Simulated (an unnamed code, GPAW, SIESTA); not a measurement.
**NbRu: programs and potentials compared**

```
Ru Nb
1.0
     3.18400    0.00000    0.00000
     0.00000    3.18400    0.00000
     0.00000    0.00000    3.18400
Ru Nb
1 1
Cartesian
  1.5920 1.5920 1.5920
  0.0000 0.0000 0.0000
```

Alike in all runs: task band structure; functional PBEsol; k mesh 8 × 8 × 8; occupations fermi-dirac, width 0.05 eV; no spin polarisation; no spin-orbit coupling. Pressure is positive in compression and, in plane waves, holds the error of the finite cutoff, which the unnamed code's Pulay term estimates and takes out.

```
                                                                                      program and potentials  plane-wave cutoff (eV)         notes  pressure (GPa)
SIESTA, files PseudoDojo sr-pbesol-0.4.1-standard, DZP (energy shift 0.003 Ry; two zetas on semicore shells)                       -  atomic basis           -7.35
                                                           GPAW, PAW data sets generated for this functional                     600             -          -10.24
                                                             unnamed, all-electron LAPW, scalar-relativistic                       -             -           -9.63
                                                                  unnamed, PAW datasets made for the crystal                     260             -           -9.63
```

The pressure spans -10.24 (GPAW, PAW data sets generated for this functional) to -7.35 GPa (SIESTA, files PseudoDojo sr-pbesol-0.4.1-standard, DZP (energy shift 0.003 Ry; two zetas on semicore shells)), with all-electron results at -9.63. Rows in atomic bases carry the error of their basis and grid, which can be large.

The functional is the same throughout but for its coding, so the spread measures potentials, basis and numerics; runs on potential files found faulty are left out.

Wall time of the runs with 2 atoms in the input: PBEsol band structure in the unnamed code (2 runs), 8.2 to 40 s each. They ran on one thread of various AMD EPYC and Intel Xeon processors. The times give a sense of scale. The hosts were shared, and the unnamed code was a development build.
